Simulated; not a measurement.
# ZrO2: a line through a two-coordinate scan, part 2 of 2

How does the energy of ZrO2 (Fm-3m, No. 225; 6 atoms in the cell) vary with amplitude of mode 5 (118 cm⁻¹), at amplitude of mode 4 (118 cm⁻¹) = −0.092 Å?

DFT PBEsol, scalar-relativistic, plane waves, PAW. Earlier steps stand in the parts before.

**7. Point (−0.092 Å, 0.000 Å)**

The COD entry's cell or inner coordinates are ideal or old and differ from later refinements, so a difference from it is no clean test against experiment.

Contents of input.yaml:

```yaml
crystal:
  lattice:
    - [0.0, -2.532109735, -2.532109735]
    - [-2.532109735, 0.0, -2.532109735]
    - [2.532109735, 2.532109735, -5.06421947]
  atoms:
    - { symbol: Zr, position: [0.478071983, 0.5282679754, 0.5000000038] }
    - { symbol: Zr, position: [0.021928017, 0.9717320246, -3.8e-09] }
    - { symbol: O, position: [0.1219024347, 0.1289931439, 0.6250000007] }
    - { symbol: O, position: [0.6280975653, 0.6210068561, 0.1249999993] }
    - { symbol: O, position: [0.3780975653, 0.3710068561, 0.8749999993] }
    - { symbol: O, position: [0.8719024347, 0.8789931439, 0.3750000007] }
basis:
  ecutwfc: 520.0
kpoints:
  mp_grid: { grid: [9, 9, 8] }
hamiltonian:
  xc: pbesol
  pseudopotentials: { kind: paw, paw: { folder: soft_1 } }
scf:
  occupations: { method: gaussian, width: 0.05 }
output:
  forces: true
  stress: true
  eigenvalues: true
```

Started as:

```
$ dft run input.yaml --threads 2 --pin off --max-ram 4096MiB --backend cpu --events-out ev --progress --plain --runs-dir out
```

Output (excerpt; [...] marks lines left out):

```text
Warning: <dir> the record states the generating functional pbe (its physics header spells it `PBE`), which answers neither for hamiltonian.xc's functional nor for the pbesol family's — results may be inconsistent (PPs are generated against a specific XC)
[...]
Warning: RAYON_NUM_THREADS=2 ignored (pool sized by the plan → 2); use --threads N
[...]
Pseudopotentials: kind: paw
Pseudopotential: Zr, paw, valence charge 12, recommended cutoff 420 eV (normal), <dir>
Pseudopotential: O, paw, valence charge 6, recommended cutoff 420 eV (normal), <dir>
Functional definition: PBEsol
[...]
Crystal: 6 atoms, lattice volume = 64.939 Å³
Basis set: ecut = 520 eV, 1755 PW (Γ), exchange–correlation on 54×54×96 points (8 copies of the dense FFT grid, shifted against one another)
Bands: 30, of which v1, the nominal top of the filled ones, is band 24 counted from 1 (23 counted from 0)
Symmetry: 2 space group operations
Space group: P-1 (ITA 2), of the structure as read, at distance tolerance 4.0e-5 Å
k-points: 325 of 648
[...]
SCF iter   1: F=—  HF=-10511.430344 eV  |F-HF|=—  |Δ(HF+E_count)|=         —  Δρ=5.35e-2  dr2=1.69e0  ethr=3.10e-3  ⟨swp⟩=5.7  Hψ=39972  notcnv=0
[...]
SCF iter   9: F=-10511.291748 eV  HF=-10511.291748 eV  |F-HF|=1.20e-10  |Δ(HF+E_count)|=   2.28e-8  Δρ=1.57e-6  dr2=1.13e-9  ethr=2.08e-10  ⟨swp⟩=2.8  Hψ=33210  notcnv=0
[...]
SCF converged after 9 iterations
Free energy (F): -10511.291748 eV
[...]
E sigma→0 (E₀):  -10511.291748 eV
Fermi energy:    13.867810 eV
[...]
--- Forces (eV/Å), atoms counted from 1 ---
  atom   1  Zr     0.35358379    -0.28058895     0.08378278
  atom   2  Zr    -0.35358379     0.28058895    -0.08378278
  atom   3  O     -0.00224956     0.02385731    -0.06139904
  atom   4  O     -0.00583981     0.02217485    -0.05903649
  atom   5  O      0.00224956    -0.02385731     0.06139904
  atom   6  O      0.00583981    -0.02217485     0.05903649
[...]
--- Stress (GPa, compression-positive) ---
        0.530112      -0.522658       0.132900
       -0.522658       0.672136      -0.158986
        0.132900      -0.158986       0.879757
  P = ⅓ Tr σ = 0.6940 GPa (6.940 kbar)
--- Band table (eV; the first three rows and the last of 325) ---
[...]
```

Run time: 50 s. Hardware: 2 threads of Arm Neoverse N1, shared host; peak memory 0.8 GiB.

That is 41 meV from the zero.

**8. Point (−0.092 Å, 0.046 Å)**

Contents of input.yaml:

```yaml
crystal:
  lattice:
    - [0.0, -2.532109735, -2.532109735]
    - [-2.532109735, 0.0, -2.532109735]
    - [2.532109735, 2.532109735, -5.06421947]
  atoms:
    - { symbol: Zr, position: [0.4680815351, 0.5237680942, 0.4999999951] }
    - { symbol: Zr, position: [0.0319184649, 0.9762319058, 4.9e-09] }
    - { symbol: O, position: [0.1204911873, 0.1283574965, 0.6249999991] }
    - { symbol: O, position: [0.6295088127, 0.6216425035, 0.1250000009] }
    - { symbol: O, position: [0.3795088127, 0.3716425035, 0.8750000009] }
    - { symbol: O, position: [0.8704911873, 0.8783574965, 0.3749999991] }
basis:
  ecutwfc: 520.0
kpoints:
  mp_grid: { grid: [9, 9, 8] }
hamiltonian:
  xc: pbesol
  pseudopotentials: { kind: paw, paw: { folder: soft_1 } }
scf:
  occupations: { method: gaussian, width: 0.05 }
output:
  forces: true
  stress: true
  eigenvalues: true
```

Started as:

```
$ dft run input.yaml --threads 2 --pin off --max-ram 4096MiB --backend cpu --events-out ev --progress --plain --runs-dir out
```

Output (excerpt; [...] marks lines left out):

```text
Warning: <dir> the record states the generating functional pbe (its physics header spells it `PBE`), which answers neither for hamiltonian.xc's functional nor for the pbesol family's — results may be inconsistent (PPs are generated against a specific XC)
[...]
Warning: RAYON_NUM_THREADS=2 ignored (pool sized by the plan → 2); use --threads N
[...]
[... 4 set-up lines as earlier in the session ...]
[...]
Crystal: 6 atoms, lattice volume = 64.939 Å³
Basis set: ecut = 520 eV, 1755 PW (Γ), exchange–correlation on 54×54×96 points (8 copies of the dense FFT grid, shifted against one another)
Bands: 30, of which v1, the nominal top of the filled ones, is band 24 counted from 1 (23 counted from 0)
[... 2 set-up lines as earlier in the session ...]
k-points: 325 of 648
[...]
SCF iter   1: F=—  HF=-10511.422399 eV  |F-HF|=—  |Δ(HF+E_count)|=         —  Δρ=5.35e-2  dr2=1.69e0  ethr=3.10e-3  ⟨swp⟩=5.8  Hψ=40059  notcnv=0
[...]
SCF iter   9: F=-10511.281112 eV  HF=-10511.281112 eV  |F-HF|=4.47e-8  |Δ(HF+E_count)|=   3.60e-8  Δρ=1.02e-5  dr2=5.58e-8  ethr=2.08e-10  ⟨swp⟩=2.9  Hψ=33098  notcnv=0
[...]
SCF converged after 9 iterations
Free energy (F): -10511.281112 eV
[...]
E sigma→0 (E₀):  -10511.281112 eV
Fermi energy:    13.870231 eV
[...]
--- Forces (eV/Å), atoms counted from 1 ---
  atom   1  Zr     0.31052455    -0.40374933    -0.11044097
  atom   2  Zr    -0.31052455     0.40374933     0.11044097
  atom   3  O      0.02866898    -0.00723908    -0.07157532
  atom   4  O      0.03503732    -0.00657151    -0.07650114
  atom   5  O     -0.02866898     0.00723908     0.07157532
  atom   6  O     -0.03503732     0.00657151     0.07650114
[...]
--- Stress (GPa, compression-positive) ---
        0.856921      -0.637549      -0.219141
       -0.637549       0.654989       0.198838
       -0.219141       0.198838       1.094292
  P = ⅓ Tr σ = 0.8687 GPa (8.687 kbar)
--- Band table (eV; the first three rows and the last of 325) ---
[...]
```

Run time: 50 s. Hardware: 2 threads of Arm Neoverse N1, shared host; peak memory 0.8 GiB.

On the map this point reads 52 meV.

**9. The same system, input altered**

Edit input.yaml of step 8 so:

```diff
@@ -15,3 +15,3 @@
 kpoints:
-  mp_grid: { grid: [9, 9, 8] }
+  mp_grid: { grid: [9, 9, 8], kspacing: 0.3 }
 hamiltonian:
@@ -21,5 +21,6 @@
   occupations: { method: gaussian, width: 0.05 }
+  max_iter: 100
 output:
   forces: true
+  eigenvalues: true
   stress: true
-  eigenvalues: true
```

Started as:

```
$ dft run input.yaml --threads 2 --pin off --max-ram 4096MiB --backend cpu --events-out ev --progress --plain --runs-dir out
```

Output:

```text
Error: invalid value for `kpoints.mp_grid.kspacing`: mutually exclusive with `grid` — set one or the other
```

Run time: 0.15 s. Hardware: 2 threads of Arm Neoverse N1, shared host; peak memory 0.065 GiB.

**10. Diagnosis**

The run ended at the input check. The line that matters: «invalid value for `kpoints.mp_grid.kspacing`: mutually exclusive with `grid` — set one or the other»

The suspect setting: kpoints.mp_grid.kspacing is 0.3. The k-point mesh is ill-defined.

What to do: delete kpoints.mp_grid.kspacing.

**11. Point (−0.092 Å, 0.092 Å)**

Contents of input.yaml:

```yaml
crystal:
  lattice:
    - [0.0, -2.532109735, -2.532109735]
    - [-2.532109735, 0.0, -2.532109735]
    - [2.532109735, 2.532109735, -5.06421947]
  atoms:
    - { symbol: Zr, position: [0.4580910872, 0.5192682129, 0.4999999863] }
    - { symbol: Zr, position: [0.0419089128, 0.9807317871, 1.37e-08] }
    - { symbol: O, position: [0.1190799399, 0.1277218491, 0.6249999976] }
    - { symbol: O, position: [0.6309200601, 0.6222781509, 0.1250000024] }
    - { symbol: O, position: [0.3809200601, 0.3722781509, 0.8750000024] }
    - { symbol: O, position: [0.8690799399, 0.8777218491, 0.3749999976] }
basis:
  ecutwfc: 520.0
kpoints:
  mp_grid: { grid: [9, 9, 8] }
hamiltonian:
  xc: pbesol
  pseudopotentials: { kind: paw, paw: { folder: soft_1 } }
scf:
  occupations: { method: gaussian, width: 0.05 }
output:
  forces: true
  stress: true
  eigenvalues: true
```

Started as:

```
$ dft run input.yaml --threads 2 --pin off --max-ram 4096MiB --backend cpu --events-out ev --progress --plain --runs-dir out
```

Output (excerpt; [...] marks lines left out):

```text
[...]
SCF converged after 9 iterations
Free energy (F): -10511.248324 eV
[...]
E sigma→0 (E₀):  -10511.248324 eV
Fermi energy:    13.878018 eV
[...]
--- Forces (eV/Å), atoms counted from 1 ---
  atom   1  Zr     0.27524365    -0.54515857    -0.32022901
  atom   2  Zr    -0.27524365     0.54515857     0.32022901
  atom   3  O      0.08549960    -0.01759170    -0.07264812
  atom   4  O      0.10769433    -0.02792887    -0.09647834
  atom   5  O     -0.08549960     0.01759170     0.07264812
  atom   6  O     -0.10769433     0.02792887     0.09647834
[...]
--- Stress (GPa, compression-positive) ---
        1.628339      -0.665465      -0.481744
       -0.665465       1.000485       0.787529
       -0.481744       0.787529       1.558639
  P = ⅓ Tr σ = 1.3958 GPa (13.958 kbar)
--- Band table (eV; the first three rows and the last of 325) ---
[...]
```

Run time: 50 s. Hardware: 2 threads of Arm Neoverse N1, shared host; peak memory 0.8 GiB.

That is 84 meV from the zero.

**12. Point (−0.092 Å, 0.138 Å)**

Contents of input.yaml:

```yaml
crystal:
  lattice:
    - [0.0, -2.532109735, -2.532109735]
    - [-2.532109735, 0.0, -2.532109735]
    - [2.532109735, 2.532109735, -5.06421947]
  atoms:
    - { symbol: Zr, position: [0.4481006393, 0.5147683317, 0.4999999776] }
    - { symbol: Zr, position: [0.0518993607, 0.9852316683, 2.24e-08] }
    - { symbol: O, position: [0.1176686925, 0.1270862017, 0.6249999961] }
    - { symbol: O, position: [0.6323313075, 0.6229137983, 0.1250000039] }
    - { symbol: O, position: [0.3823313075, 0.3729137983, 0.8750000039] }
    - { symbol: O, position: [0.8676686925, 0.8770862017, 0.3749999961] }
basis:
  ecutwfc: 520.0
kpoints:
  mp_grid: { grid: [9, 9, 8] }
hamiltonian:
  xc: pbesol
  pseudopotentials: { kind: paw, paw: { folder: soft_1 } }
scf:
  occupations: { method: gaussian, width: 0.05 }
output:
  forces: true
  stress: true
  eigenvalues: true
```

Started as:

```
$ dft run input.yaml --threads 2 --pin off --max-ram 4096MiB --backend cpu --events-out ev --progress --plain --runs-dir out
```

Output (excerpt; [...] marks lines left out):

```text
Warning: <dir> the record states the generating functional pbe (its physics header spells it `PBE`), which answers neither for hamiltonian.xc's functional nor for the pbesol family's — results may be inconsistent (PPs are generated against a specific XC)
[...]
Warning: RAYON_NUM_THREADS=2 ignored (pool sized by the plan → 2); use --threads N
[...]
[... 4 set-up lines as earlier in the session ...]
[...]
Crystal: 6 atoms, lattice volume = 64.939 Å³
Basis set: ecut = 520 eV, 1755 PW (Γ), exchange–correlation on 54×54×96 points (8 copies of the dense FFT grid, shifted against one another)
Bands: 30, of which v1, the nominal top of the filled ones, is band 24 counted from 1 (23 counted from 0)
[... 2 set-up lines as earlier in the session ...]
k-points: 325 of 648
[...]
SCF iter   1: F=—  HF=-10511.354890 eV  |F-HF|=—  |Δ(HF+E_count)|=         —  Δρ=5.40e-2  dr2=1.73e0  ethr=3.10e-3  ⟨swp⟩=5.9  Hψ=40603  notcnv=0
[...]
SCF iter   8: F=-10511.190942 eV  HF=-10511.190942 eV  |F-HF|=4.35e-8  |Δ(HF+E_count)|=   2.31e-7  Δρ=9.88e-6  dr2=5.28e-8  ethr=2.08e-10  ⟨swp⟩=5.9  Hψ=37653  notcnv=0
[...]
SCF converged after 8 iterations
Free energy (F): -10511.190942 eV
[...]
E sigma→0 (E₀):  -10511.190942 eV
Fermi energy:    13.874896 eV
[...]
--- Forces (eV/Å), atoms counted from 1 ---
  atom   1  Zr     0.23907509    -0.71746606    -0.55659316
  atom   2  Zr    -0.23907509     0.71746606     0.55659316
  atom   3  O      0.17237948    -0.00251404    -0.05960093
  atom   4  O      0.21008836    -0.04737592    -0.12277501
  atom   5  O     -0.17237948     0.00251404     0.05960093
  atom   6  O     -0.21008836     0.04737592     0.12277501
[...]
--- Stress (GPa, compression-positive) ---
        2.869789      -0.601169      -0.651118
       -0.601169       1.704949       1.587500
       -0.651118       1.587500       2.275769
  P = ⅓ Tr σ = 2.2835 GPa (22.835 kbar)
--- Band table (eV; the first three rows and the last of 325) ---
[...]
```

Wall time 49 s (2 threads of Arm Neoverse N1, shared host); peak memory 0.8 GiB.

That is 142 meV from the zero.

**13. Results**

What follows sums up all 2 parts.

| amplitude of mode 5 (118 cm⁻¹), largest displacement (Å) | step | energy (meV) | slope (meV per Å) | pressure (GPa) | band gap on the k-mesh (eV) | largest force on an atom (eV/Å) |
| --- | --- | --- | --- | --- | --- | --- |
| −0.138 | 3 | 142 | −1541 | 2.28 | 3.546 | 0.94 |
| −0.092 | 5 | 84 | −967 | 1.40 | 3.512 | 0.69 |
| −0.046 | 6 | 52 | −465 | 0.87 | 3.461 | 0.52 |
| 0.000 | 7 | 41 | 0 | 0.69 | 3.444 | 0.46 |
| 0.046 | 8 | 52 | 466 | 0.87 | 3.461 | 0.52 |
| 0.092 | 11 | 84 | 969 | 1.40 | 3.511 | 0.69 |
| 0.138 | 12 | 142 | 1540 | 2.28 | 3.561 | 0.94 |

Energies count from the relaxed high-symmetry cell. Slopes come from the forces (and the stress, where the cell changes), not from differences of energies.

```tsv
run	outcome
step 4, run with ecutwfc 200 eV, basis.precision f64, n_extra_bands 4, eigensolver.kind davidson (against step 3)	+3.83 eV/atom; the pressure goes from 2.3 to -8.3 GPa; the gap on the mesh goes from 3.55 to 3.42 eV
step 9, run with kspacing 0.3 (against step 8)	refused
```

Of the points computed the energy is lowest at 0.000 Å, 41 meV from the zero. A fit to energies and slopes at the lowest point and its two neighbours puts the minimum at 0.0000 Å, with a curvature of about 10000 meV per Å². The highest point computed, at 0.138 Å, lies 101 meV above the lowest. This is one cut through a surface in two coordinates; the map's lowest point lies off it.

The gaps are Kohn-Sham values of a semilocal functional, not quasiparticle or optical gaps. Such gaps usually fall short of the measured ones.
